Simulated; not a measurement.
# Al2O3 with a defect (Cl on an O site): a single-point run

Wanted: field gradients for Al2O3 with a defect (Cl on an O site).

Computed with an electronic-structure code (DFT, PBE, plane-wave PAW, default files, scalar-relativistic, unless a step's input says otherwise).

## (1) The starting structure

The structure is monoclinic, space group C2 (No. 5). The conventional cell has a = 10.260 Å, b = 9.521 Å, c = 6.999 Å, α = 90.00°, β = 95.85°, γ = 90.00°. Around Al (site symmetry 1) lie 6 O at 1.85 to 1.97 Å. Around Al (site symmetry 1) lie 5 O at 1.85 to 1.97 Å and 1 Cl at 1.97 Å. Around Al (site symmetry 1) lie 5 O at 1.85 to 1.97 Å and 1 Cl at 1.85 Å. Only part of the 22 independent sites is listed.

The input asks for a charge of +1 e on the cell.

Structure file:

```cif
data_structure
_symmetry_space_group_name_H-M 'C2'
_symmetry_Int_Tables_number 5
_cell_length_a 10.2604
_cell_length_b 9.5210
_cell_length_c 6.9987
_cell_angle_alpha 90.000
_cell_angle_beta 95.846
_cell_angle_gamma 90.000
_cell_volume 680.14
loop_
_atom_site_label
_atom_site_type_symbol
_atom_site_symmetry_multiplicity
_atom_site_Wyckoff_symbol
_atom_site_fract_x
_atom_site_fract_y
_atom_site_fract_z
_atom_site_occupancy
Al1 Al 4 c 0.35216 0.00000 0.39784 1
Al2 Al 4 c 0.85216 0.00000 0.39784 1
Al3 Al 4 c 0.60216 0.25000 0.89784 1
Al4 Al 4 c 0.60216 0.75000 0.89784 1
Al5 Al 4 c 0.64784 0.00000 0.10216 1
Al6 Al 4 c 0.14784 0.00000 0.10216 1
Al7 Al 4 c 0.39784 0.75000 0.60216 1
Al8 Al 4 c 0.39784 0.25000 0.60216 1
Cl1 Cl 2 a 0.50000 0.09666 0.00000 1
O1 O 2 a 0.50000 0.59666 0.00000 1
O2 O 4 c 0.25000 0.84666 0.50000 1
O3 O 4 c 0.67333 0.07667 0.34666 1
O4 O 4 c 0.17333 0.07667 0.34666 1
O5 O 4 c 0.42333 0.82667 0.84666 1
O6 O 4 c 0.42333 0.32667 0.84666 1
O7 O 2 b 0.50000 0.90334 0.50000 1
O8 O 2 b 0.50000 0.40334 0.50000 1
O9 O 4 c 0.75000 0.15334 0.00000 1
O10 O 4 c 0.32667 0.92333 0.15334 1
O11 O 4 c 0.82667 0.92333 0.15334 1
O12 O 4 c 0.57667 0.17333 0.65334 1
O13 O 4 c 0.57667 0.67333 0.65334 1
```

## (2) The calculation

The input, input.yaml:

```yaml
crystal:
  lattice:
    - [-4.7605, -2.7484759565, 4.3318666667]
    - [4.7605, -2.7484759565, 4.3318666667]
    - [0.0, 5.4969519129, 4.3318666667]
  atoms:
    - { symbol: Al, position: [0.35216, 0.35216, 0.35216] }
    - { symbol: Al, position: [0.85216, 0.85216, 0.35216] }
    - { symbol: Al, position: [0.85216, 0.35216, 0.85216] }
    - { symbol: Al, position: [0.35216, 0.85216, 0.85216] }
    - { symbol: Al, position: [0.14784, 0.14784, 0.14784] }
    - { symbol: Al, position: [0.64784, 0.64784, 0.14784] }
    - { symbol: Al, position: [0.64784, 0.14784, 0.64784] }
    - { symbol: Al, position: [0.14784, 0.64784, 0.64784] }
    - { symbol: Al, position: [0.64784, 0.64784, 0.64784] }
    - { symbol: Al, position: [0.14784, 0.14784, 0.64784] }
    - { symbol: Al, position: [0.14784, 0.64784, 0.14784] }
    - { symbol: Al, position: [0.64784, 0.14784, 0.14784] }
    - { symbol: Al, position: [0.85216, 0.85216, 0.85216] }
    - { symbol: Al, position: [0.35216, 0.35216, 0.85216] }
    - { symbol: Al, position: [0.35216, 0.85216, 0.35216] }
    - { symbol: Al, position: [0.85216, 0.35216, 0.35216] }
    - { symbol: Cl, position: [0.59666, 0.40334, 0.75] }
    - { symbol: O, position: [0.09666, 0.90334, 0.75] }
    - { symbol: O, position: [0.09666, 0.40334, 0.25] }
    - { symbol: O, position: [0.59666, 0.90334, 0.25] }
    - { symbol: O, position: [0.75, 0.59666, 0.40334] }
    - { symbol: O, position: [0.25, 0.09666, 0.40334] }
    - { symbol: O, position: [0.25, 0.59666, 0.90334] }
    - { symbol: O, position: [0.75, 0.09666, 0.90334] }
    - { symbol: O, position: [0.40334, 0.75, 0.59666] }
    - { symbol: O, position: [0.90334, 0.25, 0.59666] }
    - { symbol: O, position: [0.90334, 0.75, 0.09666] }
    - { symbol: O, position: [0.40334, 0.25, 0.09666] }
    - { symbol: O, position: [0.40334, 0.59666, 0.25] }
    - { symbol: O, position: [0.90334, 0.09666, 0.25] }
    - { symbol: O, position: [0.90334, 0.59666, 0.75] }
    - { symbol: O, position: [0.40334, 0.09666, 0.75] }
    - { symbol: O, position: [0.25, 0.40334, 0.59666] }
    - { symbol: O, position: [0.75, 0.90334, 0.59666] }
    - { symbol: O, position: [0.75, 0.40334, 0.09666] }
    - { symbol: O, position: [0.25, 0.90334, 0.09666] }
    - { symbol: O, position: [0.59666, 0.25, 0.40334] }
    - { symbol: O, position: [0.09666, 0.75, 0.40334] }
    - { symbol: O, position: [0.09666, 0.25, 0.90334] }
    - { symbol: O, position: [0.59666, 0.75, 0.90334] }
total_charge: 1
kpoints:
  mp_grid: { grid: [3, 3, 3] }
scf:
  occupations: { method: fermi_dirac, width: 2.0 }
  max_iter: 60
hamiltonian:
  xc: pbe
  pseudopotentials: { kind: paw }
output:
  forces: true
  stress: true
  populations: true
  efg:
    quadrupole_moments_barn: { Al: 0.1466, Cl: -0.08112, O: -0.02558 }
    contact_densities: true
```

Started as:

```sh
$ dft run input.yaml --threads 1 --pin off --max-ram 3072MiB --backend cpu --events-out ev --progress --plain --runs-dir out
```

Log:

```text
Warning: RAYON_NUM_THREADS=1 ignored (pool sized by the plan → 1); use --threads N
band count auto-derived: 260 (N_el = 192.0; filled up to band 96; 136 by the electrons, moments and atoms)
Engine: dft, aarch64-unknown-linux-gnu
Pseudopotentials: kind: paw
Pseudopotential: Al, paw, valence charge 3, recommended cutoff 420 eV (normal), Al.paw
Pseudopotential: Cl, paw, valence charge 7, recommended cutoff 420 eV (normal), Cl.paw
Pseudopotential: O, paw, valence charge 6, recommended cutoff 420 eV (normal), O.paw
Functional definition: PBE
  parameter kappa = 0.804
  parameter beta = 0.06672455060314922
  exchange = pbe_x(kappa = kappa, mu = beta*pi^2/3)
  correlation = pbe_c(beta = beta)
Crystal: 40 atoms, lattice volume = 340.072 Å³
Basis set: ecut = 420 eV, 6681 PW (Γ), exchange–correlation on 96×96×96 points (8 copies of the dense FFT grid, shifted against one another)
Bands: 260, of which v1, the nominal top of the filled ones, is band 96 counted from 1 (95 counted from 0)
Symmetry: 2 space group operations
Space group: C2 (ITA 5), of the structure as read, at distance tolerance 7.0e-5 Å
k-points: 10 of 27 (time reversal used)
Non-local potential: Al, projectors of the file, l = 0: 2, l = 1: 2, l = 2: 1
Non-local potential: Cl, projectors of the file, l = 0: 2, l = 1: 2, l = 2: 2
Non-local potential: O, projectors of the file, l = 0: 2, l = 1: 2, l = 2: 1
PAW form: soft (Blöchl's): semilocal exchange-correlation on the pseudo side does not see the compensation charge
PAW one-centre angular grid: Al, 110 points (default); XC on 64 Gauss nodes
PAW one-centre angular grid: Cl, 110 points (default); XC on 64 Gauss nodes
PAW one-centre angular grid: O, 110 points (default); XC on 64 Gauss nodes
Initial density: superposition of atomic densities (neutral atoms scaled as one to the charged cell's electrons: chi_scale 0, normalization atom), corrected by the library's trained network
Initial wavefunctions: pseudopotential atomic-orbital guess
Functional: x = pbe(κ = 0.804, μ = 0.2195149727645171), c = pbe(β = 0.06672455060314922)
SCF iter   1: F=—  HF=-22814.312867 eV  |F-HF|=—  |Δ(HF+E_count)|=         —  Δρ=2.36e-2  dr2=7.54e0  ethr=1.77e-3  ⟨swp⟩=10.5  Hψ=17655  notcnv=0
preconditioner: auto → Resta (q_TF=auto, 2.480 Å⁻¹)  ε∞=2.2  [insulator: Δε(μ)=6.404 eV  Ē_g=25.351 eV  σ=2.000 eV  W_gap=0.63  n_scr=86 (ndim 8)  ℏωp=27.9 eV  f_vac=0.000  D(μ)=4.68/eV (n_scr^D=20)  ε∞_Penn≈2.2]
SCF iter   2: F=—  HF=-22813.027751 eV  |F-HF|=—  |Δ(HF+E_count)|=    1.29e0  Δρ=8.67e-3  dr2=4.06e-1  ethr=1.77e-3  ⟨swp⟩=1.0  Hψ=2990  notcnv=0
SCF iter   3: F=—  HF=-22812.971372 eV  |F-HF|=—  |Δ(HF+E_count)|=   5.64e-2  Δρ=3.62e-3  dr2=4.58e-2  ethr=2.12e-4  ⟨swp⟩=1.0  Hψ=2990  notcnv=0
[... 1 line left out ...]
SCF iter   5: F=—  HF=-22812.969253 eV  |F-HF|=—  |Δ(HF+E_count)|=   2.18e-5  Δρ=6.55e-5  dr2=1.23e-5  ethr=4.52e-7  ⟨swp⟩=1.5  Hψ=2631  notcnv=0
SCF iter   6: F=—  HF=-22812.969133 eV  |F-HF|=—  |Δ(HF+E_count)|=   1.20e-4  Δρ=1.65e-5  dr2=1.09e-6  ethr=6.41e-9  ⟨swp⟩=2.3  Hψ=4770  notcnv=0
SCF iter   7: F=-22812.969133 eV  HF=-22812.969133 eV  |F-HF|=4.79e-9  |Δ(HF+E_count)|=   1.93e-7  Δρ=3.97e-6  dr2=5.92e-8  ethr=5.21e-11  ⟨swp⟩=9.8  Hψ=10471  notcnv=0
SCF 1 converged in 7 iterations: F = -22812.969133 eV  dr2 = 5.92e-8
SCF converged after 7 iterations
Free energy (F): -22812.969133 eV
Harris-Foulkes:  -22812.969133 eV  (|F-HF|=4.79e-9)
Internal energy: -22738.802672 eV  (E = F + TS)
E sigma→0 (E₀):  -22775.885903 eV
Entropy (-TS):   -74.166461 eV (-1854.162 meV/atom)
Fermi energy:    12.539237 eV
--- Per-component energies (eV) ---
  E_band       = 331.684799
  E_kinetic    = 4757.179156
  E_local      = -7615.983430  (includes V_loc(G=0)·N_el)
  E_nonlocal   = 1297.904056
  E_hartree    = 2798.414123
  E_xc         = -2483.218068
  E_vxc        = -2810.190240  (∫ρ·V_xc dr)
  E_paw        = -11788.757425  (= ΣΔE_a)
  E_vpaw       = -894.114745  (= ΣTr[D̂ρ^β])
  E_aug_tail   = 0.057343  (compensation charges beyond the density's cutoff)
[... 92 lines left out ...]
            electrostatic potential = -625.613762 V   contact ρ = 2156.604190 e/Å³
  atom  21  O  V_zz =    -2.897716   η = 0.4444   by run symmetry: allowed   C_q = +1.7923 MHz
            electrostatic potential = -625.615228 V   contact ρ = 2156.659846 e/Å³
  atom  22  O  V_zz =    -2.894067   η = 0.4760   by run symmetry: allowed   C_q = +1.7900 MHz
            electrostatic potential = -625.614720 V   contact ρ = 2156.604921 e/Å³
  atom  23  O  V_zz =    -2.841921   η = 0.4750   by run symmetry: allowed   C_q = +1.7578 MHz
            electrostatic potential = -625.615220 V   contact ρ = 2156.639579 e/Å³
  atom  24  O  V_zz =    -2.862001   η = 0.4992   by run symmetry: allowed   C_q = +1.7702 MHz
            electrostatic potential = -625.599222 V   contact ρ = 2156.724352 e/Å³
  atom  25  O  V_zz =    -2.841921   η = 0.4750   by run symmetry: allowed   C_q = +1.7578 MHz
            electrostatic potential = -625.615220 V   contact ρ = 2156.639579 e/Å³
  atom  26  O  V_zz =    -2.862001   η = 0.4992   by run symmetry: allowed   C_q = +1.7702 MHz
            electrostatic potential = -625.599222 V   contact ρ = 2156.724352 e/Å³
  atom  27  O  V_zz =    -2.894067   η = 0.4760   by run symmetry: allowed   C_q = +1.7900 MHz
            electrostatic potential = -625.614720 V   contact ρ = 2156.604921 e/Å³
  atom  28  O  V_zz =    -2.897716   η = 0.4444   by run symmetry: allowed   C_q = +1.7923 MHz
            electrostatic potential = -625.615228 V   contact ρ = 2156.659846 e/Å³
  atom  29  O  V_zz =    -2.883771   η = 0.4704   by run symmetry: allowed   C_q = +1.7837 MHz
            electrostatic potential = -625.610325 V   contact ρ = 2156.613851 e/Å³
  atom  30  O  V_zz =    -2.892994   η = 0.4668   by run symmetry: allowed   C_q = +1.7894 MHz
            electrostatic potential = -625.612186 V   contact ρ = 2156.603192 e/Å³
  atom  31  O  V_zz =    -2.829913   η = 0.4428   by run symmetry: allowed   C_q = +1.7504 MHz
            electrostatic potential = -625.626776 V   contact ρ = 2156.713075 e/Å³
  atom  32  O  V_zz =    -2.829913   η = 0.4428   by run symmetry: allowed   C_q = +1.7504 MHz
            electrostatic potential = -625.626776 V   contact ρ = 2156.713075 e/Å³
  atom  33  O  V_zz =    -2.740636   η = 0.5026   by run symmetry: allowed   C_q = +1.6951 MHz
            electrostatic potential = -625.590037 V   contact ρ = 2156.695449 e/Å³
  atom  34  O  V_zz =    -2.901726   η = 0.4699   by run symmetry: allowed   C_q = +1.7948 MHz
            electrostatic potential = -625.614440 V   contact ρ = 2156.598688 e/Å³
  atom  35  O  V_zz =    -2.866685   η = 0.4667   by run symmetry: allowed   C_q = +1.7731 MHz
            electrostatic potential = -625.593656 V   contact ρ = 2156.668382 e/Å³
  atom  36  O  V_zz =    -2.895994   η = 0.4716   by run symmetry: allowed   C_q = +1.7912 MHz
            electrostatic potential = -625.615780 V   contact ρ = 2156.601635 e/Å³
  atom  37  O  V_zz =    -2.866685   η = 0.4667   by run symmetry: allowed   C_q = +1.7731 MHz
            electrostatic potential = -625.593656 V   contact ρ = 2156.668382 e/Å³
  atom  38  O  V_zz =    -2.895994   η = 0.4716   by run symmetry: allowed   C_q = +1.7912 MHz
            electrostatic potential = -625.615780 V   contact ρ = 2156.601635 e/Å³
  atom  39  O  V_zz =    -2.901726   η = 0.4699   by run symmetry: allowed   C_q = +1.7948 MHz
            electrostatic potential = -625.614440 V   contact ρ = 2156.598688 e/Å³
  atom  40  O  V_zz =    -2.740636   η = 0.5026   by run symmetry: allowed   C_q = +1.6951 MHz
            electrostatic potential = -625.590037 V   contact ρ = 2156.695449 e/Å³
--- Band table (eV; the first three rows and the last of 10) ---
[... 4 lines left out ...]
--- Löwdin populations: 40 sites ---
  site symbol       q [e]
     0     Al      1.7933
     1     Al      1.7838
     2     Al      1.8749
     3     Al      1.7858
     4     Al      1.7838
     5     Al      1.7933
     6     Al      1.8749
     7     Al      1.7858
     8     Al      1.9032
     9     Al      1.7862
    10     Al      1.7832
    11     Al      1.7923
    12     Al      1.7862
    13     Al      1.9032
    14     Al      1.7832
    15     Al      1.7923
    16     Cl      6.6824
    17      O      6.6890
    18      O      6.6893
    19      O      6.6893
    20      O      6.6896
    21      O      6.6892
    22      O      6.6898
    23      O      6.6928
    24      O      6.6898
    25      O      6.6928
    26      O      6.6892
    27      O      6.6896
    28      O      6.6894
    29      O      6.6894
    30      O      6.6887
    31      O      6.6887
    32      O      6.6918
    33      O      6.6864
    34      O      6.6926
    35      O      6.6892
    36      O      6.6926
    37      O      6.6892
    38      O      6.6864
    39      O      6.6918
  spilling = 0.012737 (of n_electrons = 192.000000)
```

It took 2.8 min on 1 thread of Arm Neoverse V1, shared host; peak memory 1.2 GiB.

## (3) Checking the result

The program finished normally. It gives a pressure of 42 GPa and a largest force of 8.7 eV/Å, which is large; a structure far from rest gives such values too, whatever the setting.

The suspect setting: scf.occupations.width is 2.0. A smearing of this width stands for electrons at many thousands of kelvin; it empties bonding states and fills antibonding ones. A Fermi-Dirac width of 2 eV is an electron temperature of 23200 K.

Run again and compare: set scf.occupations.width to 0.01.

## (4) A check with that setting changed

Besides the cure, the input differs in scf.max_iter, output requests.

Edit input.yaml of step 2 so:

```diff
@@ -50,4 +50,3 @@
 scf:
-  occupations: { method: fermi_dirac, width: 2.0 }
-  max_iter: 60
+  occupations: { method: fermi_dirac, width: 0.01 }
 hamiltonian:
@@ -62 +61,5 @@
     contact_densities: true
+  write_density: true
+  write_potential: true
+  elf: true
+  volumetric_format: npy
```

Started as:

```sh
$ dft run input.yaml --threads 1 --pin off --max-ram 3072MiB --backend cpu --events-out ev --progress --plain --runs-dir out
```

From the output:

```text
[...]
Basis set: ecut = 420 eV, 6681 PW (Γ), exchange–correlation on 96×96×96 points (8 copies of the dense FFT grid, shifted against one another)
[...]
k-points: 10 of 27 (time reversal used)
[...]
SCF iter   1: F=—  HF=-22792.887732 eV  |F-HF|=—  |Δ(HF+E_count)|=         —  Δρ=1.06e-2  dr2=3.02e-1  ethr=1.77e-3  ⟨swp⟩=7.0  Hψ=6712  notcnv=0  defer=175
preconditioner: auto → Resta (q_TF=auto, 2.480 Å⁻¹)  ε∞=3.6  [insulator: Δε(μ)=6.404 eV  Ē_g=17.355 eV  σ=0.010 eV  W_gap=1.00  n_scr=86 (ndim 8)  ℏωp=27.9 eV  f_vac=0.000  D(μ)=0.00/eV (n_scr^D=0)  ε∞_Penn≈3.6]
SCF iter   2: F=—  HF=-22792.807601 eV  |F-HF|=—  |Δ(HF+E_count)|=   8.01e-2  Δρ=2.47e-3  dr2=1.30e-2  ethr=1.57e-4  ⟨swp⟩=2.0  Hψ=2228  notcnv=0  defer=338
[...]
SCF iter   7: F=—  HF=-22792.809832 eV  |F-HF|=—  |Δ(HF+E_count)|=   1.97e-6  Δρ=1.50e-5  dr2=5.57e-7  ethr=2.14e-9  ⟨swp⟩=2.0  Hψ=1982  notcnv=0  defer=338
SCF iter   8: F=-22792.809832 eV  HF=-22792.809832 eV  |F-HF|=1.58e-9  |Δ(HF+E_count)|=   5.49e-8  Δρ=3.36e-6  dr2=3.81e-8  ethr=5.21e-11  ⟨swp⟩=21.2  Hψ=12484  notcnv=0
[...]
SCF converged after 8 iterations
Free energy (F): -22792.809832 eV
[...]
E sigma→0 (E₀):  -22792.809832 eV
Fermi energy:    11.414384 eV
[...]
  P = ⅓ Tr σ = 20.2726 GPa (202.726 kbar)
[...]
```

It took 88 s on 1 thread of Arm Neoverse V1, shared host; peak memory 0.77 GiB.

Like atoms gathered into sites: 11 of 22, those nearest the defect, the farthest of each element and the two largest gradients.

| site | atoms | distance from the defect (Å) | V_zz (10²¹ V/m²) | η | C_Q (MHz) |
| --- | --- | --- | --- | --- | --- |
| Cl | 17 | 0.00 | -3.67 | 0.34 | 7.20 (³⁵Cl) |
| Al9 | 9, 14 | 1.85 | -1.05 | 0.75 | -3.72 (²⁷Al) |
| Al3 | 3, 7 | 1.97 | 0.62 | 0.18 | 2.21 (²⁷Al) |
| O24 | 24, 26 | 2.53 | -4.09 | 0.27 | 2.53 (¹⁷O) |
| O31 | 31, 32 | 2.62 | -4.31 | 0.79 | 2.67 (¹⁷O) |
| O35 | 35, 37 | 2.73 | -4.06 | 0.53 | 2.51 (¹⁷O) |
| O33 | 33, 40 | 2.73 | -2.58 | 0.75 | 1.60 (¹⁷O) |
| O21 | 21, 28 | 2.86 | -4.33 | 0.30 | 2.68 (¹⁷O) |
| O23 | 23, 25 | 2.86 | -3.40 | 0.75 | 2.10 (¹⁷O) |
| Al2 | 2, 5 | 4.43 | 0.61 | 0.28 | 2.15 (²⁷Al) |
| O36 | 36, 38 | 4.81 | -3.93 | 0.52 | 2.43 (¹⁷O) |

Conventions: |V_zz| ≥ |V_yy| ≥ |V_xx|, η = (V_xx − V_yy)/V_zz, C_Q = eQV_zz/h. Q values from Pyykkö, Mol. Phys. 116, 1328 (2018).

| run | ending | energy change | pressure (GPa) | gap (eV) | force (eV/Å) | cycles | time |
| --- | --- | --- | --- | --- | --- | --- | --- |
| first try | converged | +423.1 meV/atom (σ→0) | 42.4 | 6.54 | 8.72 | 7 | 2.8 min |
| second try | converged | 0 | 20.3 | 6.31 | 11.73 | 8 | 88 s |

## (5) Summary of results

| quantity | value |
| --- | --- |
| first try | converged, 7 SCF cycles |
| fault in the input | smearing far too wide |
| second try | converged, 8 SCF cycles |
| energy (zero set by the potentials) | -22792.8098 eV |
| pressure | 20.27 GPa |
| gap on the mesh | 6.31 eV |
| largest force | 11.733 eV/Å |
| largest V_zz in size | 4.33 × 10²¹ V/m² at O21 |

**Reading.** Both runs converge, but the first lies +423.1 meV/atom from the second (σ→0 energies, a poor extrapolation at such a width); on mending, the pressure goes from 42.4 to 20.3 GPa, the gap on the mesh goes from 6.54 to 6.31 eV, the largest force goes from 8.72 to 11.73 eV/Å. The second, on usual settings, is the one to trust of the two, though its own convergence isn't tested here. The largest force in the second run is 11.733 eV/Å, so the atoms are not at their relaxed places.

These are semilocal Kohn-Sham gaps, which aren't the measured quantity. Such gaps usually fall short of the measured ones.
